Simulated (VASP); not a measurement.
A run of VASP 6.6.1:

The input INCAR:

```
SYSTEM = MgTe
ALGO = Fast
EDIFF = 1E-6
ENCUT = 520
GGA = PS
ISIF = 2
ISMEAR = 0
LASPH = .True.
LCHARG = .True.
LELF = .True.
LREAL = .False.
LVHAR = .True.
LWAVE = .False.
NBANDS = 11
NELM = 100
PREC = Accurate
SIGMA = 0.05
```

The input KPOINTS:

```
k-points
0
Gamma
  10 10 10
  0 0 0
```

The input POSCAR:

```
MgTe
1.0
    0.0000000000      2.9700173038      2.9700173038
    2.9700173038      0.0000000000      2.9700173038
    2.9700173038      2.9700173038      0.0000000000
Mg Te
1 1
Direct
    0.0000000000      0.0000000000      0.0000000000
    0.5000000000      0.5000000000      0.5000000000
```

Potentials or basis: VASP PAW PBE potentials, release 64 (Mg, Te).

Command:

```console
$ cat potpaw_PBE.64/Mg/POTCAR potpaw_PBE.64/Te/POTCAR > POTCAR
$ mpirun -np 1 vasp_std > vasp.out
```

Hardware: 1 thread of Intel(R) Xeon(R) Platinum 8488C (Sapphire Rapids), on a shared host.

**Question.** How long does it take, and how much memory?

**Answer.** It took 15 s on 1 thread of Intel(R) Xeon(R) Platinum 8488C (Sapphire Rapids), on a shared host, peak memory 0.19 GiB. Counts: scf iterations 12, k points 47.
